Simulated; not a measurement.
**NaSr4B3N6: a ladder of calculations**

Cell of run 1: an entry of the Crystallography Open Database (COD), taken as it stands.

Space group Im-3m (No. 229); a = 7.5680 Å.

```csv
site,Wyckoff,site symmetry,x,y,z
Na,2a,m-3m,0.0000,0.0000,0.0000
Sr,8c,.-3m,0.2500,0.2500,0.2500
B,6b,4/mm.m,0.5000,0.0000,0.0000
N,12e,4m.m,0.3250,0.0000,0.0000
```

One atom of each set is listed; the run and its k-mesh use a cell of 14 atoms with edges of 6.55, 6.55, 6.55 Å.

Relaxed positions (PBE, cell held):

Na (0.0000, 0.0000, 0.0000)
Sr (0.2500, 0.2500, 0.2500)
B (0.5000, 0.0000, 0.0000)
N (0.3220, 0.0000, 0.0000)

All runs are DFT with the program (plane waves and PAW, scalar-relativistic unless spin–orbit coupling is named, Γ-centred meshes, Fermi–Dirac smearing where given) in this cell.

Run 1: PBE, atoms as given; 420 eV, 5×5×5 k-points, smearing 0.02 eV.
Run 2: PBE, atoms relaxed; 420 eV, 5×5×5 k-points, smearing 0.02 eV.
Run 3: r2SCAN, at the relaxed atoms; 500 eV, 5×5×5 k-points, smearing 0.02 eV.
Run 4: PBE, at the relaxed atoms; 300 eV, 5×5×5 k-points, smearing 0.02 eV; this cutoff lies below the one recommended for these PAW files.

Problem. What does each run give, and what moves the gradients most?

Solution. 

```json
{"run": "1", "Sr V_zz (η)": "-6.29 (0.00)", "B V_zz (η)": "-3.46 (0.00)", "N V_zz (η)": "-1.47 (0.00)"}
{"run": "2", "Sr V_zz (η)": "-6.58 (0.00)", "B V_zz (η)": "-3.40 (0.00)", "N V_zz (η)": "-1.13 (0.00)"}
{"run": "3", "Sr V_zz (η)": "-6.74 (0.00)", "B V_zz (η)": "-3.55 (0.00)", "N V_zz (η)": "-1.03 (0.00)"}
{"run": "4", "Sr V_zz (η)": "-6.42 (0.00)", "B V_zz (η)": "-3.18 (0.00)", "N V_zz (η)": "-1.01 (0.00)"}
```

V_zz in 10²¹ V/m²; 3 of the 4 sets of like atoms are followed. Against run 1, the gradient tensors on these sites move by at most 0.34 in run 2 (N), 0.46 in run 3 (Sr), 0.45 in run 4 (N). Taken one at a time, the positions of the atoms (as given or relaxed) move the tensors on these sites by up to 0.34 (largest principal value of the change, on N), the cutoff by 0.22 (B), the functional (r2SCAN with its higher cutoff) by 0.17 (Sr).

Without spin–orbit coupling (the program notes it for Sr) the gradients can shift by some per cent, and by up to a factor of two, as the program warns. In runs 1, 3 the atoms aren't at the calculated equilibrium (largest force 1.4, 0.34 eV/Å).

Run times: 4 timed runs behind this (inputs of 14 atoms) took 7.6 to 30 s of wall time each, on one thread of Arm Neoverse V2. Launch command: `dft run input.yaml --threads 1 --pin off --max-ram 2560MiB --backend cpu --events-out ev --progress --plain --runs-dir out`. The hosts were shared, so the times are rough. The program was a development build.
